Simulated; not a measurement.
## Y$_{2}$SeO$_{2}$ at several levels of theory

One geometry, relaxed with PBE, and single points on it; plane waves with PAW potentials, scalar-relativistic unless the row names spin-orbit coupling. No spin polarisation. Meshes are on the primitive cell of 5 atoms. Gaps are the least over mesh and band path; pressure is positive in compression. Smearing is Gaussian, 0.02 eV.

```
CELL_PARAMETERS angstrom
3.84531 0.00000 0.00000
-1.92266 3.33014 0.00000
0.00000 0.00000 6.83487
ATOMIC_POSITIONS crystal
Y 0.33333 0.66667 0.29133
Y 0.66667 0.33333 0.70867
Se 0.00000 0.00000 0.00000
O 0.33333 0.66667 0.62577
O 0.66667 0.33333 0.37423
```

```tsv
level	cutoff (eV)	k mesh	gap (eV)	pressure (GPa)	rough cost with bands (core-min)
PBE	420	9×9×4	2.15	0.0	0.8
```

Task: What do r2SCAN, PBE with spin-orbit coupling, LDA give on the same cell?

Result:
| level | cutoff (eV) | k mesh | gap (eV) | pressure (GPa) | rough cost with bands (core-min) |
| --- | --- | --- | --- | --- | --- |
| r2SCAN | 500 | 9×9×4 | 2.55 | -1.4 | 1.1 |
| PBE with spin-orbit coupling | 420 | 9×9×4 | 2.02 | 0.0 | 1.9 |
| LDA | 420 | 9×9×4 | 1.96 | -7.5 | 0.7 |